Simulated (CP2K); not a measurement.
# PIr2 (Fm-3m) in CP2K: a series of runs

Runs on PIr2. Level: LDA. Tasks: single point, equation of state.

Program: CP2K 2026.2. These are calculated values, not measurements. Logs are shortened: lines on timing, memory, paths and dates and some standing lists are left out, and cuts for length are marked.

## (1) Starting point

It takes space group Fm-3m (No. 225, cubic). Conventional cell: a = 5.535 Å, b = 5.535 Å, c = 5.535 Å, α = 90.00°, β = 90.00°, γ = 90.00°. Around Ir (site symmetry -43m) lie 4 P at 2.40 Å. P (site symmetry m-3m) has 8 Ir at 2.40 Å as nearest neighbours.

## (2) Single point, LDA, 14.13 Å³/atom

pir2_eos.inp

```
&GLOBAL
  PROJECT pir2_eos
  RUN_TYPE ENERGY_FORCE
  PRINT_LEVEL LOW
&END GLOBAL
&FORCE_EVAL
  METHOD QS
  STRESS_TENSOR ANALYTICAL
  &DFT
    BASIS_SET_FILE_NAME BASIS_MOLOPT_UZH
    POTENTIAL_FILE_NAME GTH_POTENTIALS
    &MGRID
      CUTOFF 450
      REL_CUTOFF 60
      NGRIDS 4
    &END MGRID
    &QS
      METHOD GPW
      EPS_DEFAULT 1.0E-9
    &END QS
    &KPOINTS
      SCHEME MONKHORST-PACK 8 8 8
      GAMMA_CENTERED T
      SYMMETRY T
      SYMMETRY_BACKEND SPGLIB
    &END KPOINTS
    &SCF
      SCF_GUESS ATOMIC
      EPS_SCF 1.0E-6
      MAX_SCF 100
      ADDED_MOS 18
      CHOLESKY OFF
      EPS_EIGVAL 1.0E-7
      &DIAGONALIZATION ON
        ALGORITHM STANDARD
      &END DIAGONALIZATION
      &MIXING ON
        METHOD BROYDEN_MIXING
        ALPHA 0.4
        BETA 1.5
        NBUFFER 8
      &END MIXING
      &SMEAR ON
        METHOD FERMI_DIRAC
        ELECTRONIC_TEMPERATURE [K] 1160.452
      &END SMEAR
    &END SCF
    &XC
      &XC_FUNCTIONAL
        &LDA_X
        &END LDA_X
        &LDA_C_PW
        &END LDA_C_PW
      &END XC_FUNCTIONAL
    &END XC
    &PRINT
      &KPOINTS ON
      &END KPOINTS
      &MULLIKEN ON
      &END MULLIKEN
      &MO ON
        ENERGIES T
        OCCUPATION_NUMBERS T
        &EACH
          QS_SCF 0
        &END EACH
        ADD_LAST NUMERIC
      &END MO
    &END PRINT
  &END DFT
  &SUBSYS
    &CELL
      A 3.9138360339 0.0000000000 0.0000000000
      B 1.9569180169 3.3894814316 0.0000000000
      C 1.9569180169 1.1298271439 3.1956337400
      PERIODIC XYZ
    &END CELL
    &COORD
      Ir  5.8707540508 3.3894814316 2.3967253050
      Ir  1.9569180169 1.1298271439 0.7989084350
      P   0.0000000000 0.0000000000 0.0000000000
    &END COORD
    &KIND Ir
      BASIS_SET TZVP-MOLOPT-PBE-GTH-q17
      POTENTIAL GTH-PADE-q17
    &END KIND
    &KIND P
      BASIS_SET TZVP-MOLOPT-PBE-GTH-q5
      POTENTIAL GTH-PADE-q5
    &END KIND
    &PRINT
      &ATOMIC_COORDINATES ON
      &END ATOMIC_COORDINATES
      &CELL ON
      &END CELL
    &END PRINT
  &END SUBSYS
  &PRINT
    &FORCES ON
    &END FORCES
    &STRESS_TENSOR ON
    &END STRESS_TENSOR
  &END PRINT
&END FORCE_EVAL
```

Potentials or basis: GTH_POTENTIALS Ir GTH-PADE-q17, P GTH-PADE-q5; TZVP-MOLOPT-PBE-GTH basis.

Run with:

```
OMP_NUM_THREADS=1 cp2k.psmp -i pir2_eos.inp -o pir2_eos.out
```

pir2_eos.out:

```text

 CP2K| version string:                                       CP2K version 2026.2
 CP2K| Input file name                                              pir2_eos.inp

 GLOBAL| Force Environment number                                              1
 GLOBAL| Basis set file name                                    BASIS_MOLOPT_UZH
 GLOBAL| Potential file name                                      GTH_POTENTIALS
 GLOBAL| MM Potential file name                                     MM_POTENTIAL
 GLOBAL| Coordinate file name                                      __STD_INPUT__
 GLOBAL| Method name                                                        CP2K
 GLOBAL| Project name                                                   pir2_eos
 GLOBAL| Run type                                                   ENERGY_FORCE
 GLOBAL| FFT library                                                       FFTW3
[... 8 lines left out ...]
 GLOBAL| CPU model name                                                  UNKNOWN

 CELL| Volume [angstrom^3]:                                            42.392876
 CELL| Vector a [angstrom]:       3.914     0.000     0.000   |a| =     3.913836
 CELL| Vector b [angstrom]:       1.957     3.389     0.000   |b| =     3.913836
 CELL| Vector c [angstrom]:       1.957     1.130     3.196   |c| =     3.913836
 CELL| Angle (b,c), alpha [degree]:                                    60.000000
 CELL| Angle (a,c), beta  [degree]:                                    60.000000
 CELL| Angle (a,b), gamma [degree]:                                    60.000000
 CELL| Numerically orthorhombic:                                              NO
 CELL| Periodicity                                                           XYZ

 CELL_REF| Volume [angstrom^3]:                                        42.392876
 CELL_REF| Vector a [angstrom     3.914     0.000     0.000   |a| =     3.913836
 CELL_REF| Vector b [angstrom     1.957     3.389     0.000   |b| =     3.913836
 CELL_REF| Vector c [angstrom     1.957     1.130     3.196   |c| =     3.913836
 CELL_REF| Angle (b,c), alpha [degree]:                                60.000000
 CELL_REF| Angle (a,c), beta  [degree]:                                60.000000
 CELL_REF| Angle (a,b), gamma [degree]:                                60.000000
 CELL_REF| Numerically orthorhombic:                                          NO
 CELL_REF| Periodicity                                                       XYZ
[... 9 lines left out ...]
 TOTAL NUMBERS AND MAXIMUM NUMBERS

  Total number of            - Atomic kinds:                                   2
                             - Atoms:                                          3
                             - Shell sets:                                     3
                             - Shells:                                        29
                             - Primitive Cartesian functions:                 18
                             - Cartesian basis functions:                    100
                             - Spherical basis functions:                     87

  Maximum angular momentum of- Orbital basis functions:                        3
                             - Local part of the GTH pseudopotential:          2
                             - Non-local part of the GTH pseudopotential:      4

 MODULE QUICKSTEP: ATOMIC COORDINATES IN ANGSTROM

   Atom Kind Element         X             Y             Z       Z(eff)     Mass
      1    1 Ir   77      5.870754      3.389481      2.396725  17.0000 192.2170
      2    1 Ir   77      1.956918      1.129827      0.798908  17.0000 192.2170
      3    2 P    15      0.000000      0.000000      0.000000   5.0000  30.9738

 SCF PARAMETERS         Density guess:                                    ATOMIC
                        --------------------------------------------------------
                        max_scf:                                             100
[... 7 lines left out ...]
[... 29 lines left out ...]

  Total energy:                                              -217.74792643190207
  Total energy (extrapolated to T->0):                       -217.74728342491460

 MO| EIGENVALUES AND OCCUPATION NUMBERS FOR K POINT 1
 MO|
 MO|  Index      Eigenvalue [a.u.]        Eigenvalue [eV]             Occupation
 MO|      1              -2.878449             -78.326575               2.000000
 MO|      2              -2.878034             -78.315275               2.000000
 MO|      3              -1.255135             -34.153956               2.000000
 MO|      4              -1.253560             -34.111093               2.000000
 MO|      5              -1.253560             -34.111093               2.000000
 MO|      6              -1.247929             -33.957879               2.000000
[... 30 lines left out ...]
 MO|     37               1.506133              40.983952               0.000000
 MO|     38               1.550164              42.182103               0.000000
 MO| Sum:                                                              40.000000
 MO| E(Fermi):            0.555711 a.u.         15.121676 eV

 MO| EIGENVALUES AND OCCUPATION NUMBERS FOR K POINT 2
 MO|
 MO|  Index      Eigenvalue [a.u.]        Eigenvalue [eV]             Occupation
 MO|      1              -2.878399             -78.325215               2.000000
 MO|      2              -2.877962             -78.313332               2.000000
 MO|      3              -1.256556             -34.192639               2.000000
 MO|      4              -1.255938             -34.175818               2.000000
 MO|      5              -1.251479             -34.054486               2.000000
 MO|      6              -1.249804             -34.008908               2.000000
[... 521 lines left out ...]
 MO|  Index      Eigenvalue [a.u.]        Eigenvalue [eV]             Occupation
 MO|      1              -2.878503             -78.328054               2.000000
 MO|      2              -2.878208             -78.320027               2.000000
 MO|      3              -1.257265             -34.211920               2.000000
 MO|      4              -1.253973             -34.122334               2.000000
 MO|      5              -1.252194             -34.073931               2.000000
 MO|      6              -1.248950             -33.985659               2.000000
[... 30 lines left out ...]
 MO|     37               1.511617              41.133199               0.000000
 MO|     38               1.527895              41.576136               0.000000
 MO| Sum:                                                              39.832219
 MO| E(Fermi):            0.555711 a.u.         15.121676 eV

 [... the levels of further k-points ...]

 !-----------------------------------------------------------------------------!
                     Mulliken Population Analysis

 #  Atom  Element  Kind  Atomic population                           Net charge
       1     Ir       1         16.746527                              0.253473
       2     Ir       1         16.746453                              0.253547
       3     P        2          5.507020                             -0.507020
 # Total charge                             39.000000                 -0.000000

 !-----------------------------------------------------------------------------!

 ENERGY| Total FORCE_EVAL ( QS ) energy [hartree]           -217.747925855269273

 FORCES| Atomic forces [hartree/bohr]
 FORCES|   Atom     x               y               z               |f|
 FORCES|      1 -1.42700897E-08 -2.18437676E-08 -1.16955567E-07   1.19830673E-07
 FORCES|      2 -2.02903262E-08  8.32969453E-08 -2.11627115E-08   8.83059386E-08
 FORCES|      3  3.45605714E-08 -6.14529390E-08  1.38118532E-07   1.55072969E-07
 FORCES| Sum     1.55419804E-13  2.38709569E-13  2.53477591E-13
 FORCES| Total atomic force                                       3.81298391E-13

 STRESS| Analytical stress tensor [bar]
 STRESS|                        x                   y                   z
 STRESS|      x       -8.10576919626E+04   2.50441194467E-02   1.59783211756E-01
 STRESS|      y        2.50441194467E-02  -8.10532601871E+04   4.12265419919E+00
 STRESS|      z        1.59783211756E-01   4.12265419919E+00  -8.10560032515E+04
 STRESS| 1/3 Trace                                            -8.10556518004E+04
 STRESS| Determinant                                          -5.32537145375E+14

 STRESS| Eigenvectors and eigenvalues of the analytical stress tensor [bar]
 STRESS|                        1                   2                   3
 STRESS| Eigenvalues  -8.10589867460E+04  -8.10576834945E+04  -8.10502851607E+04
 STRESS|      x          -0.088529319773      0.995955095162      0.015362550603
 STRESS|      y          -0.581711934091     -0.064215124034      0.810856117681
 STRESS|      z           0.808562789940      0.062847961508      0.585043885925
```

Run time: 82 s. Hardware: 1 thread of Arm Neoverse V2, shared host; peak memory 0.4 GiB.

What came out:

| Property | Result |
| --- | --- |
| Free energy | -5925.2224 eV |
| Pressure | -8.1 GPa |
| Band gap on the k mesh | none (metal or under the smearing width) |
| Mulliken charges | Ir +0.25; P -0.51 e |

Caveat: Mulliken charges move with the basis; the basis of atomic orbitals isn't converged, which shifts pressures, moduli and gaps.

## (3) Single point, LDA, 13.85 Å³/atom (volume scaled by 0.98)

pir2_eos.inp: that of step 2 with these lines changed.

```diff
@@ -11,2 +11,3 @@
     POTENTIAL_FILE_NAME GTH_POTENTIALS
+    WFN_RESTART_FILE_NAME previous-RESTART.kp
     &MGRID
@@ -27,3 +28,3 @@
     &SCF
-      SCF_GUESS ATOMIC
+      SCF_GUESS RESTART
       EPS_SCF 1.0E-6
@@ -72,5 +73,5 @@
     &CELL
-      A 3.9138360339 0.0000000000 0.0000000000
-      B 1.9569180169 3.3894814316 0.0000000000
-      C 1.9569180169 1.1298271439 3.1956337400
+      A 3.8875678865 0.0000000000 0.0000000000
+      B 1.9437839432 3.3667325486 0.0000000000
+      C 1.9437839432 1.1222441829 3.1741858875
       PERIODIC XYZ
@@ -78,4 +79,4 @@
     &COORD
-      Ir  5.8707540508 3.3894814316 2.3967253050
-      Ir  1.9569180169 1.1298271439 0.7989084350
+      Ir  5.8313518297 3.3667325486 2.3806394156
+      Ir  1.9437839432 1.1222441829 0.7935464719
       P   0.0000000000 0.0000000000 0.0000000000
```

Potentials or basis: GTH_POTENTIALS Ir GTH-PADE-q17, P GTH-PADE-q5; TZVP-MOLOPT-PBE-GTH basis.

Run with:

```
OMP_NUM_THREADS=1 cp2k.psmp -i pir2_eos.inp -o pir2_eos.out
```

It took 78 s on 1 thread of Arm Neoverse V2, shared host; peak memory 0.4 GiB.

Results (log left out):

```
Free energy            : -5925.2486 eV
Pressure               : -1.7 GPa
Band gap on the k mesh : none (metal or under the smearing width)
Mulliken charges       : Ir +0.28; P -0.56 e
```

Caveat: Mulliken charges move with the basis; the basis of atomic orbitals isn't converged, which shifts pressures, moduli and gaps.

## (4) Single point, LDA, 14.41 Å³/atom (volume scaled by 1.02)

pir2_eos.inp: that of step 3 with these lines changed.

```diff
@@ -73,5 +73,5 @@
     &CELL
-      A 3.8875678865 0.0000000000 0.0000000000
-      B 1.9437839432 3.3667325486 0.0000000000
-      C 1.9437839432 1.1222441829 3.1741858875
+      A 3.9397562332 0.0000000000 0.0000000000
+      B 1.9698781166 3.4119289827 0.0000000000
+      C 1.9698781166 1.1373096609 3.2167974941
       PERIODIC XYZ
@@ -79,4 +79,4 @@
     &COORD
-      Ir  5.8313518297 3.3667325486 2.3806394156
-      Ir  1.9437839432 1.1222441829 0.7935464719
+      Ir  5.9096343498 3.4119289827 2.4125981206
+      Ir  1.9698781166 1.1373096609 0.8041993735
       P   0.0000000000 0.0000000000 0.0000000000
```

Run with:

```
OMP_NUM_THREADS=1 cp2k.psmp -i pir2_eos.inp -o pir2_eos.out
```

Wall time 74 s (1 thread of Arm Neoverse V2, shared host); peak memory 0.4 GiB.

It converged, with:

```yaml
Free_energy: -5925.1641 eV
Pressure: -13.8 GPa
Band_gap_on_the_k_mesh: none (metal or under the smearing width)
Mulliken_charges: Ir +0.23; P -0.46 e
```

Caveat: Mulliken charges move with the basis; the basis of atomic orbitals isn't converged, which shifts pressures, moduli and gaps.

## (5) Single point, LDA, 13.57 Å³/atom (volume scaled by 0.96)

pir2_eos.inp: that of step 4 with these lines changed.

```diff
@@ -73,5 +73,5 @@
     &CELL
-      A 3.9397562332 0.0000000000 0.0000000000
-      B 1.9698781166 3.4119289827 0.0000000000
-      C 1.9698781166 1.1373096609 3.2167974941
+      A 3.8609398735 0.0000000000 0.0000000000
+      B 1.9304699367 3.3436720129 0.0000000000
+      C 1.9304699367 1.1145573377 3.1524442059
       PERIODIC XYZ
@@ -79,4 +79,4 @@
     &COORD
-      Ir  5.9096343498 3.4119289827 2.4125981206
-      Ir  1.9698781166 1.1373096609 0.8041993735
+      Ir  5.7914098102 3.3436720129 2.3643331544
+      Ir  1.9304699367 1.1145573376 0.7881110515
       P   0.0000000000 0.0000000000 0.0000000000
```

Run with:

```
OMP_NUM_THREADS=1 cp2k.psmp -i pir2_eos.inp -o pir2_eos.out
```

Wall time 78 s (1 thread of Arm Neoverse V2, shared host); peak memory 0.4 GiB.

The run converged. Its results:

```yaml
Free_energy: -5925.2391 eV
Pressure: 5.4 GPa
Band_gap_on_the_k_mesh: none (metal or under the smearing width)
Mulliken_charges: Ir +0.31; P -0.61 e
```

Caveat: Mulliken charges move with the basis; the basis of atomic orbitals isn't converged, which shifts pressures, moduli and gaps.

## (6) Single point, LDA, 14.70 Å³/atom (volume scaled by 1.04)

pir2_eos.inp: that of step 5 with these lines changed.

```diff
@@ -73,5 +73,5 @@
     &CELL
-      A 3.8609398735 0.0000000000 0.0000000000
-      B 1.9304699367 3.3436720129 0.0000000000
-      C 1.9304699367 1.1145573377 3.1524442059
+      A 3.9653397828 0.0000000000 0.0000000000
+      B 1.9826698913 3.4340849865 0.0000000000
+      C 1.9826698913 1.1446949955 3.2376863748
       PERIODIC XYZ
@@ -79,4 +79,4 @@
     &COORD
-      Ir  5.7914098102 3.3436720129 2.3643331544
-      Ir  1.9304699367 1.1145573376 0.7881110515
+      Ir  5.9480096740 3.4340849865 2.4282647811
+      Ir  1.9826698914 1.1446949955 0.8094215937
       P   0.0000000000 0.0000000000 0.0000000000
```

Potentials or basis: GTH_POTENTIALS Ir GTH-PADE-q17, P GTH-PADE-q5; TZVP-MOLOPT-PBE-GTH basis.

Run with:

```
OMP_NUM_THREADS=1 cp2k.psmp -i pir2_eos.inp -o pir2_eos.out
```

Run time: 75 s. Hardware: 1 thread of Arm Neoverse V2, shared host; peak memory 0.4 GiB.

It converged, with:

```yaml
Free_energy: -5925.0770 eV
Pressure: -19.0 GPa
Band_gap_on_the_k_mesh: none (metal or under the smearing width)
Mulliken_charges: Ir +0.21; P -0.41 e
```

Caveat: Mulliken charges move with the basis; the basis of atomic orbitals isn't converged, which shifts pressures, moduli and gaps.

## (7) Single point, LDA, 13.28 Å³/atom (volume scaled by 0.94)

pir2_eos.inp: that of step 6 with these lines changed.

```diff
@@ -73,5 +73,5 @@
     &CELL
-      A 3.9653397828 0.0000000000 0.0000000000
-      B 1.9826698913 3.4340849865 0.0000000000
-      C 1.9826698913 1.1446949955 3.2376863748
+      A 3.8339394106 0.0000000000 0.0000000000
+      B 1.9169697053 3.3202889261 0.0000000000
+      C 1.9169697053 1.1067629754 3.1303984202
       PERIODIC XYZ
@@ -79,4 +79,4 @@
     &COORD
-      Ir  5.9480096740 3.4340849865 2.4282647811
-      Ir  1.9826698914 1.1446949955 0.8094215937
+      Ir  5.7509091159 3.3202889261 2.3477988151
+      Ir  1.9169697053 1.1067629754 0.7825996051
       P   0.0000000000 0.0000000000 0.0000000000
```

Run with:

```
OMP_NUM_THREADS=1 cp2k.psmp -i pir2_eos.inp -o pir2_eos.out
```

Wall time 82 s (1 thread of Arm Neoverse V2, shared host); peak memory 0.4 GiB.

Results (log left out):

```
Free energy            : -5925.1900 eV
Pressure               : 13.3 GPa
Band gap on the k mesh : none (metal or under the smearing width)
Mulliken charges       : Ir +0.34; P -0.67 e
```

Caveat: Mulliken charges move with the basis; the basis of atomic orbitals isn't converged, which shifts pressures, moduli and gaps.

## (8) Single point, LDA, 14.98 Å³/atom (volume scaled by 1.06)

pir2_eos.inp: that of step 7 with these lines changed.

```diff
@@ -73,5 +73,5 @@
     &CELL
-      A 3.8339394106 0.0000000000 0.0000000000
-      B 1.9169697053 3.3202889261 0.0000000000
-      C 1.9169697053 1.1067629754 3.1303984202
+      A 3.9905974050 0.0000000000 0.0000000000
+      B 1.9952987025 3.4559587290 0.0000000000
+      C 1.9952987025 1.1519862430 3.2583091371
       PERIODIC XYZ
@@ -79,4 +79,4 @@
     &COORD
-      Ir  5.7509091159 3.3202889261 2.3477988151
-      Ir  1.9169697053 1.1067629754 0.7825996051
+      Ir  5.9858961075 3.4559587290 2.4437318528
+      Ir  1.9952987025 1.1519862430 0.8145772843
       P   0.0000000000 0.0000000000 0.0000000000
```

Run with:

```
OMP_NUM_THREADS=1 cp2k.psmp -i pir2_eos.inp -o pir2_eos.out
```

Run time: 73 s. Hardware: 1 thread of Arm Neoverse V2, shared host; peak memory 0.39 GiB.

It converged, with:

```
Free energy            : -5924.9642 eV
Pressure               : -23.6 GPa
Band gap on the k mesh : none (metal or under the smearing width)
Mulliken charges       : Ir +0.19; P -0.37 e
```

Caveat: Mulliken charges move with the basis; the basis of atomic orbitals isn't converged, which shifts pressures, moduli and gaps.

## (9) Equation of state, LDA

Potentials or basis: GTH_POTENTIALS Ir GTH-PADE-q17, P GTH-PADE-q5; TZVP-MOLOPT-PBE-GTH basis.

No new run: the results of the series are fitted here.

Results:

```yaml
Equilibrium_volume: 13.78 Å³/atom
Bulk_modulus: 337 GPa
Pressure_derivative_of_the_bulk_modulus: 4.3
```

Energy against volume, from the lowest point:
```
volume (Å³/atom)  energy (meV/atom)
          13.283              19.53
          13.566               3.16
          13.848               0.00
          14.131               8.74
          14.414              28.18
          14.696              57.22
          14.979              94.80
```

Caveat: the basis of atomic orbitals isn't converged, which shifts pressures, moduli and gaps. LDA usually gives volumes a few per cent too small.
